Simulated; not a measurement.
**What a change of settings does to a run on MgSc**

The cell is the one relaxed in the Materials Project (mp-1174), not relaxed further here; entries there can be hypothetical. The listed cell was then made from it by scaling, straining or moving an atom.

First run: DFT, r2SCAN, all-electron LAPW, scalar-relativistic.

Command: `dft run input.yaml --threads 1 --pin off --max-ram 2048MiB --backend cpu --events-out ev --progress --plain --runs-dir out` The run took about 6.9 s on 1 thread of a shared machine.

```yaml
crystal:
  lattice:
    - [3.5723132561, 0.0, 0.0]
    - [0.0, 3.5723132561, 0.0]
    - [0.0, 0.0, 3.5723132561]
  atoms:
    - { symbol: Mg, position: [0.0, 0.0, 0.0] }
    - { symbol: Sc, position: [0.5, 0.5, 0.5] }
kpoints:
  mp_grid: { grid: [11, 11, 11] }
scf:
  occupations: { method: fermi_dirac, width: 0.03 }
hamiltonian:
  xc: r2scan
  pseudopotentials: { kind: all_electron, lapw: { basis_error: 0.001 } }
output:
  forces: true
  stress: true
  eigenvalues: true
```

Result: converged; pressure 1.15 GPa; 7 SCF iterations.

Spin polarisation is left out, and whether a magnetic state lies lower isn't shown here.

The input is then changed:

```diff
@@ -12,5 +12,5 @@
   occupations: { method: fermi_dirac, width: 0.03 }
 hamiltonian:
-  xc: r2scan
+  xc: rpbe
   pseudopotentials: { kind: all_electron, lapw: { basis_error: 0.001 } }
 output:
```

(1) What does the second run give?

## Answers

(1) It converged; pressure 2.88 GPa; 7 SCF iterations.
